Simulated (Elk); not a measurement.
**GdIn (Pm-3m): Fourier components of the computed spin density**

```xyz
2
Lattice="3.8300 0.0000 0.0000 0.0000 3.8300 0.0000 0.0000 0.0000 3.8300" Properties=species:S:1:pos:R:3 pbc="T T T"
Gd    0.0000    0.0000    0.0000
In    1.9150    1.9150    1.9150
```

The source of the geometry is a structure as deposited in COD; atoms and cell stay fixed.

Functional, mesh and filling: LDA, 9×9×9 k mesh, Fermi–Dirac smearing of 0.03 eV. Elk is version 11.2.3 with local patches, all-electron APW+lo. Site moments are integrated in spheres about the atoms. Seed fields start moments on Gd1↑.

Site moments (μB): Gd1 6.98, In2 -0.02. Cell moment 7.15 μB.

F_M is the Fourier component of the spin density over the cell (no orbital part, no thermal factor), F_c that of the electron density; indices refer to the reciprocal vectors of the cell shown.

```
   h k l  equivalent reflections  sin θ/λ (1/Å)  size of F_M (μB/cell)  size of F_c (e/cell)
   0 0 0                       1          0.000                  7.154                113.00
  -1 0 0                       6          0.131                  6.201                 13.57
  0 -1 1                      12          0.185                  5.426                 94.04
 -1 -1 1                       8          0.226                  4.835                 12.86
  -2 0 0                       6          0.261                  4.445                 84.51
   1 0 2                      24          0.292                  4.001                 12.05
   1 1 2                      24          0.320                  3.633                 77.71
  0 -2 2                      12          0.369                  3.038                 72.45
 -1 -2 2                      24          0.392                  2.777                 10.98
  0 -3 0                       6          0.392                  2.814                 10.98
  -3 0 1                      24          0.413                  2.579                 68.21
-3 -1 -1                      24          0.433                  2.368                 10.60
  2 -2 2                       8          0.452                  2.168                 64.73
   2 3 0                      24          0.471                  2.015                 10.25
  -1 2 3                      48          0.488                  1.859                 61.78
   0 4 0                       6          0.522                  1.611                 59.26
  -2 2 3                      24          0.538                  1.478                  9.60
   4 0 1                      24          0.538                  1.493                  9.59
```

Task: One atom carries nearly all of the moment. What form factor |F_M|/|F_M(000)| does (-1 -1 1) give?

Result: 0.68 at sin θ/λ = 0.226 1/Å.

Elk makes no search for lower states. Without U a semilocal functional puts the f levels too near the Fermi level, which can change moments and the order of magnetic states; site and cell moments are spin moments. Spin–orbit coupling is left out although heavy atoms are present. With open f shells a run can end in a state that isn't the lowest. None of this fixes the real material's magnetic order: only patterns that fit the cell were computed, at zero temperature, with a functional that can overstate moments.

Time and hardware: the Elk run behind this (2 atoms in its input) took 41 s on 2 threads of Arm Neoverse V1. Command: `OMP_NUM_THREADS=2 elk`. The host was shared with other jobs, which can slow a run.
